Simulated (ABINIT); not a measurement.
The system is TiNi.

```xyz
2
Lattice="2.9881 0.0000 0.0000 0.0000 2.9881 0.0000 0.0000 0.0000 2.9881" Properties=species:S:1:pos:R:3 pbc="T T T"
Ni    0.0000    0.0000    0.0000
Ti    1.4940    1.4940    1.4940
```

The cell comes from a database or a generator and needn't be the stable form of this composition.

| Quantity | Value |
| --- | --- |
| Program | ABINIT 10.8.3 (patched build) |
| Task | relaxation of cell and atoms |
| Functional | LDA |
| Potentials or basis | PseudoDojo NC SR LDA v0.4.1 standard |
| Cutoff | 1333 eV |
| k mesh | 7 × 7 × 7 |
| Occupations | fermi-dirac, width 0.05 eV |
| Spin | collinear spin, ferromagnetic start |
| Starting moments | [1.0, 1.0] μB |

At the start: pressure -8.9 GPa; volume 13.34 Å³/atom.

Question: How do energy, volume and symmetry change on relaxing?

Answer: Over 5 steps the energy falls by 19.7 meV/atom and the volume is 12.66 Å³/atom (-5.1 %); space group Pm-3m (No. 221, to 0.05 Å); moment 0.00 μB per cell.

The path:
```csv
step,energy change (eV),largest force (eV/Å),pressure (GPa),volume (Å³)
1,0.0000,0.0000,-8.93,26.68
2,-0.0305,0.0000,-4.48,25.96
3,-0.0394,0.0000,0.34,25.28
4,-0.0395,0.0000,-0.01,25.33
5,-0.0395,0.0000,0.00,25.33
```

Final structure:
```yaml
crystal:
  lattice:
    - [2.93664, 0.00000, 0.00000]
    - [0.00000, 2.93664, 0.00000]
    - [0.00000, 0.00000, 2.93664]
  atoms:
    - { symbol: Ni, position: [0.00000, 0.00000, 0.00000] }
    - { symbol: Ti, position: [0.50000, 0.50000, 0.50000] }
```

Caveat: small starting moments can end in a higher magnetic state in this program.

Cost: the LDA cell relaxation behind this (2 atoms in its input) needed 2 min (wall time) on 4 MPI ranks of Intel Xeon 6975P-C (Granite Rapids). Command: `mpirun --bind-to none -np 4 abinit run.abi > log 2>&1`. The host was shared, so the time is rough.
